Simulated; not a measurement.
**CaCl2: the band gap up the ladder of functionals**

The task here is to estimate one member of a computed series from the others.

Code: an electronic-structure code. PAW datasets, plane waves. Spin-unpolarised throughout; all numbers are computed.

**The cell**

The cell was relaxed beforehand with r2SCAN.

The symmetry is Pnnm (No. 58, orthorhombic); conventional cell a = 6.246 Å, b = 6.492 Å, c = 4.155 Å, 28.08 Å³ an atom. Around Ca lie 6 Cl at 2.74–2.75 Å; around Cl lie 3 Ca at 2.74–2.75 Å.

Structure file:

```cif
data_structure
_symmetry_space_group_name_H-M 'Pnnm'
_symmetry_Int_Tables_number 58
_cell_length_a 6.2459
_cell_length_b 6.4916
_cell_length_c 4.1551
_cell_angle_alpha 90.000
_cell_angle_beta 90.000
_cell_angle_gamma 90.000
_cell_volume 168.47
loop_
_atom_site_label
_atom_site_type_symbol
_atom_site_symmetry_multiplicity
_atom_site_Wyckoff_symbol
_atom_site_fract_x
_atom_site_fract_y
_atom_site_fract_z
_atom_site_occupancy
Ca1 Ca 2 a 0.50000 0.50000 0.50000 1
Cl1 Cl 4 g 0.77287 0.16821 0.50000 1
```

The first run:

File input.yaml:

```yaml
crystal:
  lattice:
    - [6.2459357284, 0.0, 0.0]
    - [0.0, 6.4916064189, 0.0]
    - [0.0, 0.0, 4.1550865067]
  atoms:
    - { symbol: Ca, position: [0.5, 0.5, 0.5] }
    - { symbol: Ca, position: [0.0, 0.0, 0.0] }
    - { symbol: Cl, position: [0.7728651397, 0.1682053332, 0.5] }
    - { symbol: Cl, position: [0.2271348603, 0.8317946668, 0.5] }
    - { symbol: Cl, position: [0.7271348603, 0.6682053332, 0.0] }
    - { symbol: Cl, position: [0.2728651397, 0.3317946668, 0.0] }
kpoints:
  mp_grid: { grid: [4, 4, 6] }
  band_path:
    path:
      - [[0.0, 0.0, 0.0], [0.5, 0.0, 0.0], [0.5, 0.5, 0.0], [0.0, 0.5, 0.0], [0.0, 0.0, 0.0], [0.0, 0.0, 0.5], [0.5, 0.0, 0.5], [0.5, 0.5, 0.5], [0.0, 0.5, 0.5], [0.0, 0.0, 0.5]]
      - [[0.5, 0.0, 0.0], [0.5, 0.0, 0.5]]
      - [[0.0, 0.5, 0.0], [0.0, 0.5, 0.5]]
      - [[0.5, 0.5, 0.0], [0.5, 0.5, 0.5]]
    npoints: 10
hamiltonian:
  xc: pbe
scf:
  occupations: { method: fermi_dirac, width: 0.02 }
  n_extra_bands: 5
output:
  forces: true
  stress: true
  eigenvalues: true
```

The run is started by

```bash
> dft run input.yaml --threads 2 --pin off --max-ram 18432MiB --backend cpu --events-out ev --progress --plain --runs-dir out
```

Steps of the session up to this table: PBE band path; r2SCAN; HSE06; Single point with PBE0; LDA at the same geometry; DDH-PBE0 at the same geometry; Single point with LC-ωPBE.

One table of the session follows, with a row left open; its other results are not shown here.

| level | gap (eV) |
| --- | --- |
| PBE | 5.44 |
| r2SCAN | 6.02 |
| HSE06 | 7.03 |
| PBE0 | 7.79 |
| LDA | 5.16 |
| DDH-PBE0 | 8.70 |
| LC-ωPBE | ? |

Estimate the missing values for LC-ωPBE.

As computed: gap (eV): 12.51. In the column «gap (eV)» it is the highest.

Meshes: PBE 4×4×6, r2SCAN 4×4×6, HSE06 2×2×4, PBE0 2×2×4, LDA 4×4×6, DDH-PBE0 2×2×4, LC-ωPBE 2×2×4.

In words: The gap runs from 5.16 eV (LDA) to 12.51 eV (LC-ωPBE). PBE reaches 77 % of the HSE06 value, and r2SCAN 86 %. PBE0 lies 0.76 eV above HSE06, which differs from it by screening the long-range exchange.

Limits of these values: Warnings in the runs' records: stress scf threshold loose, stress exchange threshold loose.

Cost: 7 timed runs behind this (inputs of 6 atoms) took 4.7 to 42 s of wall time each (median 14 s), on 2 threads of AMD EPYC 7R13 (Zen 3), plus one NVIDIA H100 GPU for 4 of the runs. Among them: LDA single point, 4.7 s on 2 threads; PBE band structure, 8 s on 2 threads; r2SCAN single point, 8.2 s on 2 threads; PBE0 single point, 14 s on one NVIDIA H100 GPU, with 2 threads; HSE06 single point, 18 s on one NVIDIA H100 GPU, with 2 threads; LC-wPBE single point, 42 s on one NVIDIA H100 GPU, with 2 threads. The times give a sense of scale, and aren't a controlled comparison. The hosts were shared, and the program was a development build.
